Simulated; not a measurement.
Start of a relaxation, 1 H2O a cell, upright, over a hollow P-Ga-P site (GaP, F-43m (No. 216), (1 1 0) face):

```xyz
19
Lattice="7.7016 0.0000 0.0000 0.0000 5.4458 0.0000 0.0000 0.0000 25.3423" Properties=species:S:1:pos:R:3 pbc="T T T"
Ga    1.9254    2.7229    8.0000
Ga    5.7762    2.7229    8.0000
P     3.8508    1.3615    8.0000
P     0.0000    1.3615    8.0000
Ga    3.8508    0.0000    9.9254
Ga    0.0000    0.0000    9.9254
P     5.7762    4.0844    9.9254
P     1.9254    4.0844    9.9254
Ga    5.7762    2.7337   11.9483
Ga    1.9254    2.7337   11.9483
P     0.0000    1.3847   11.8655
P     3.8508    1.3847   11.8655
Ga    0.0000   -0.3424   13.4059
Ga    3.8508   -0.3424   13.4059
P     1.9254    3.9376   13.9969
P     5.7762    3.9376   13.9969
O     0.0969    1.9126   14.9599
H     0.0000    2.5109   14.1769
H     0.0000    2.5109   15.7430
```

All numbers below come from an electronic-structure code, DFT PBE+D3(BJ), scalar-relativistic, plane waves, PAW. Settings: cutoff 420 eV, Γ-centred mesh 2×3×1 on the computed 19-atom cell, Gaussian smearing of 0.05 eV; no spin polarisation. The cell repeats along c with a dipole correction in the vacuum.

Atoms 1, 2, 3, 4, 5, 6, 7, 8 (counted from 1) are held. The cell is fixed. Force threshold 0.04 eV/Å.

(1) Where does it end?

The end is the local minimum or symmetric point that this start leads to. The slab is only 5.8 Å thick, so the energy isn't converged with thickness.

An odd mesh misses points on the zone edge, so a gap read on it can be too wide.

Answers

(1) The energy falls by 0.814 eV in 16 steps, to:

```
CELL_PARAMETERS angstrom
7.70157 0.00000 0.00000
0.00000 5.44583 0.00000
0.00000 0.00000 25.34228
ATOMIC_POSITIONS crystal
Ga 0.25000 0.50000 0.31568
Ga 0.75000 0.50000 0.31568
P 0.50000 0.25000 0.31568
P 0.00000 0.25000 0.31568
Ga 0.50000 0.00000 0.39165
Ga 0.00000 0.00000 0.39165
P 0.75000 0.75000 0.39165
P 0.25000 0.75000 0.39165
Ga 0.75086 0.49855 0.46996
Ga 0.24899 0.50503 0.47216
P 0.00100 0.25340 0.46729
P 0.49946 0.25200 0.46905
Ga 0.99944 0.96677 0.53527
Ga 0.49681 0.93278 0.52993
P 0.24614 0.72658 0.55332
P 0.75245 0.72204 0.55037
O 0.95236 0.21970 0.60086
H 0.89501 0.37259 0.58783
H 0.86476 0.14110 0.62288
```

Cost: 1 run of about 14 core-minutes, on Arm Neoverse V2 (shared hosts).